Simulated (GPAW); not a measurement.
The system is GaAs.

```
As Ga
1.0
     3.99359    0.00000    0.00000
    -1.99680    3.45855    0.00000
     0.00000    0.00000    6.58611
As Ga
2 2
Direct
  0.66667 0.33333 0.87402
  0.33333 0.66667 0.37402
  0.66667 0.33333 0.49998
  0.33333 0.66667 0.99998
```

Measurements of this composition are mostly on another form, of space group No. 216.

Program: GPAW 26.7.0. Alike in all runs: task dielectric tensor; no spin polarisation; cell as given; k mesh 6 × 6 × 4; cutoff (eV) 500; smearing fermi-dirac 0.001 eV.

Task: Order these runs on this cell by their band gap on the k mesh, lowest first.
A. level PBEsol; potentials or basis PAW data sets generated in the run's folder for this functional, pw
B. level RPBE; potentials or basis the program's PAW data sets (release 1.2.1) made for this functional, pw
C. level LDA; potentials or basis the program's PAW data sets (release 1.2.1) made for this functional, pw

Result: C (0.31 eV), A (0.46 eV), B (0.66 eV).

Caveats: the gap is small at this level, which inflates the dielectric constant; the long-wavelength limit can be off by a per cent or two; an odd mesh through Γ misses points on the zone boundary, where band edges often lie.

Timing: 3 timed runs behind this (inputs of 4 atoms) needed 8.1 to 8.3 min of wall time each, on one thread of Arm Neoverse V1. The hosts were shared, so the times are rough.
